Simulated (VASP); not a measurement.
Write the native input for VASP 6.6.1 that does the following.

```
Task                   : electric field gradients
Functional             : r2SCAN
Potentials or basis    : VASP PAW PBE potentials, release 64 (Ca_sv, Mg, Si, O)
Cutoff                 : 520 eV
k mesh                 : 3 × 3 × 4
Occupations            : fermi-dirac, width 0.02 eV
Spin                   : no spin polarisation
Dipole correction      : no
Further INCAR settings : LREAL = Auto; ALGO = Normal; EDIFF = 1e-08; NBANDS = 68
```

Crystal: CaMg3Si4O12.

```
Ca Mg Si O
1.0
     4.93939   -4.49763    0.00000
     4.93939    4.49763    0.00000
    -1.61887    0.00000    5.06440
Ca Mg Si O
1 3 4 12
Direct
  0.70030 0.29970 0.50000
  0.09339 0.90661 0.50000
  0.90465 0.09535 0.00000
  0.25438 0.74562 0.00000
  0.20041 0.38315 0.50032
  0.61686 0.79959 0.49968
  0.80444 0.61670 0.00735
  0.38330 0.19556 0.99265
  0.02860 0.20944 0.39806
  0.79056 0.97140 0.60194
  0.97610 0.79181 0.10542
  0.20819 0.02390 0.89458
  0.13233 0.61977 0.61030
  0.38023 0.86767 0.38971
  0.88932 0.38403 0.92332
  0.61597 0.11068 0.07667
  0.33634 0.36488 0.26419
  0.63513 0.66366 0.73581
  0.67453 0.62503 0.24216
  0.37497 0.32547 0.75784
```

The cell comes from a database or a generator and needn't be the stable form of this composition.

The input as run:

POSCAR

```
CaMg3Si4O12
1.0
    4.9393890000     -4.4976340000      0.0000000000
    4.9393890000      4.4976340000      0.0000000000
   -1.6188700000      0.0000000000      5.0643980000
Ca Mg Si O
1 3 4 12
Direct
    0.7002970000      0.2997030000      0.5000000000
    0.0933940000      0.9066060000      0.5000000000
    0.9046480000      0.0953520000      0.0000000000
    0.2543790000      0.7456210000      0.0000000000
    0.2004070000      0.3831450000      0.5003180000
    0.6168550000      0.7995930000      0.4996820000
    0.8044400000      0.6167000000      0.0073480000
    0.3833000000      0.1955600000      0.9926520000
    0.0286050000      0.2094350000      0.3980610000
    0.7905650000      0.9713950000      0.6019390000
    0.9761020000      0.7918090000      0.1054210000
    0.2081910000      0.0238980000      0.8945790000
    0.1323310000      0.6197730000      0.6102950000
    0.3802270000      0.8676690000      0.3897050000
    0.8893200000      0.3840280000      0.9233250000
    0.6159720000      0.1106800000      0.0766750000
    0.3363440000      0.3648750000      0.2641930000
    0.6351250000      0.6636560000      0.7358070000
    0.6745320000      0.6250340000      0.2421620000
    0.3749660000      0.3254680000      0.7578380000
```

INCAR.step1

```
  ALGO = Normal
  EDIFF = 1E-4
  ENCUT = 520
  GGA = PE
  ISMEAR = -1
  LASPH = T
  LCHARG = F
  LREAL = Auto
  LWAVE = T
  NBANDS = 68
  NELM = 60
  PREC = Accurate
  SIGMA = 0.02
```

INCAR.step2

```
  ALGO = Normal
  EDIFF = 1E-8
  ENCUT = 520
  ISIF = 2
  ISMEAR = -1
  ISTART = 1
  LASPH = T
  LCHARG = F
  LEFG = T
  LMIXTAU = T
  LREAL = Auto
  LWAVE = F
  METAGGA = R2SCAN
  NBANDS = 68
  NELM = 60
  PREC = Accurate
  SIGMA = 0.02
```

KPOINTS

```
k-points
0
Gamma
  3 3 4
```

Potentials or basis: VASP PAW PBE potentials, release 64 (Ca_sv, Mg, Si, O).

Launch:

```console
$ cat potpaw_PBE.64/Ca_sv/POTCAR potpaw_PBE.64/Mg/POTCAR potpaw_PBE.64/Si/POTCAR potpaw_PBE.64/O/POTCAR > POTCAR
$ cp INCAR.step1 INCAR
$ mpirun -np 1 vasp_std > vasp.out
$ cp INCAR.step2 INCAR
$ mpirun -np 1 vasp_std > vasp.out
```

Results of the run:

```json
{
  "Pressure": "-5.6 GPa",
  "Largest force": "0.394 eV/Å",
  "Band gap on the k mesh": "5.39 eV, direct"
}
```

Caveat: the PAW data sets were made with another functional, which shifts forces and pressure a little.

It took 18 min on 1 thread of Intel(R) Xeon(R) Platinum 8259CL CPU @ 2.50GHz (Skylake/Cascade Lake), with other jobs on the host, peak memory 0.41 GiB.
